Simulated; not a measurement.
**GdTaO4 (P2/c): equation of state**

An exercise on one series of results from a longer session: the logs are not shown, and one member is left open.

Computed with an electronic-structure code (DFT r²SCAN, scalar-relativistic, plane waves, PAW, unless a step's input says otherwise).

2 further runs of the same task are left out: 2 that didn't finish.

### The system as given

The structure is monoclinic, space group P2/c (No. 13). The conventional cell has a = 5.168 Å, b = 5.516 Å, c = 5.356 Å, α = 90.00°, β = 96.68°, γ = 90.00°. Gd (site symmetry 2) is surrounded by 8 O at 2.32 to 2.55 Å. Ta (site symmetry 2) is surrounded by 6 O at 1.87 to 2.21 Å. O (site symmetry 1) has 2 Ta at 1.98 to 2.21 Å and 2 Gd at 2.36 to 2.55 Å as nearest neighbours. Around O (site symmetry 1) lie 1 Ta at 1.87 Å and 2 Gd at 2.32 to 2.39 Å.

Coordinates:

```
Gd Ta O
1.0
     5.13241    0.00000    0.60167
     0.00000    5.51618    0.00000
    -0.00040    0.00000    5.35619
Gd Ta O
2 2 8
Direct
  0.50000 0.23416 0.25000
  0.50000 0.76584 0.75000
  0.00000 0.69123 0.25000
  0.00000 0.30877 0.75000
  0.22867 0.56302 0.49217
  0.77133 0.56302 0.00783
  0.77133 0.43698 0.50783
  0.22867 0.43698 0.99217
  0.24659 0.91220 0.10407
  0.75341 0.91220 0.39593
  0.75341 0.08780 0.89593
  0.24659 0.08780 0.60407
```

This cell comes from an earlier session at r²SCAN: 12.637 Å³/atom at -0.09 GPa, on a 4×4×4 mesh.

Volume factors to run: 0.980, 1.020, 0.960, 1.040, 1.070.

Set-up of the first run:

input.yaml reads:

```yaml
crystal:
  lattice:
    - [5.0979631081, 0.0, 0.5976306891]
    - [0.0, 5.4791545212, 0.0]
    - [-0.000393156, 0.0, 5.3202418146]
  atoms:
    - { symbol: Gd, position: [0.5, 0.234164299, 0.25], spin: 7.56 }
    - { symbol: Gd, position: [0.5, 0.765835701, 0.75], spin: 7.56 }
    - { symbol: Ta, position: [0.0, 0.6912257193, 0.25] }
    - { symbol: Ta, position: [0.0, 0.3087742807, 0.75] }
    - { symbol: O, position: [0.2286728056, 0.5630168415, 0.4921697404] }
    - { symbol: O, position: [0.7713271944, 0.5630168415, 0.0078302596] }
    - { symbol: O, position: [0.7713271944, 0.4369831585, 0.5078302596] }
    - { symbol: O, position: [0.2286728056, 0.4369831585, 0.9921697404] }
    - { symbol: O, position: [0.2465903409, 0.9121974269, 0.1040674254] }
    - { symbol: O, position: [0.7534096591, 0.9121974269, 0.3959325746] }
    - { symbol: O, position: [0.7534096591, 0.0878025731, 0.8959325746] }
    - { symbol: O, position: [0.2465903409, 0.0878025731, 0.6040674254] }
basis:
  ecutwfc: 500
  ecutrho_ratio: 4
kpoints:
  mp_grid: { grid: [4, 4, 4] }
hamiltonian:
  xc: r2scan
scf:
  occupations: { method: gaussian, width: 0.05 }
output:
  forces: true
  stress: true
  eigenvalues: true
  populations: true
magnetization:
  spin_polarized: true
relax:
  f_tol: 0.01
  max_steps: 40
  cell: { stress_tol: 0.1, fix: [volume] }
```

The run is started by

```bash
$ dft run input.yaml --threads 4 --pin off --max-ram 8192MiB --backend cpu --events-out ev --progress --plain --runs-dir out
```

Steps of the session up to this table: At 0.980 of the relaxed volume; At 1.020 of the relaxed volume; Scaling the volume by 0.960; Volume × 1.040; Scaling the volume by 1.070.

One of the session's tables, all rows but one given; the rest of the session is left out.

It belongs to the step «The fit». 

```
volume (Å³/atom)  energy (meV/atom)  pressure (GPa)  gap (eV)
          12.131              10.28            6.88      4.57
          12.384               2.39            3.19      4.56
          12.637               0.00           -0.09      4.55
          12.890                  ?               ?         ?
          13.142               9.08           -5.35      4.51
          13.521              25.09           -7.95      4.51
```

**Question.** Estimate the row for volume (Å³/atom) = 12.890.

Worked estimate for «energy (meV/atom)». A straight line through the neighbours (12.637, 0.00) and (13.142, 9.08) gives 0.00 + (9.08 − 0.00) × (12.890 − 12.637) / (13.142 − 12.637) = 4.55; a parabola fitted to 4 rows on both sides gives 2.64.

As computed: energy (meV/atom): 2.46; pressure (GPa): -2.95; gap (eV): 4.52. In «energy (meV/atom)» the line misses by +2.09 and the parabola by +0.18.

Limits of these values: Warnings in the runs' records: stability check not made.

Run times: 6 of the runs behind this (inputs of 12 atoms) needed 89 s to 3.7 min of wall time each (median 2.9 min), on 4 threads of Intel Xeon Platinum 8259CL (Skylake/Cascade Lake). The hosts were shared with other jobs. The program was a development build.
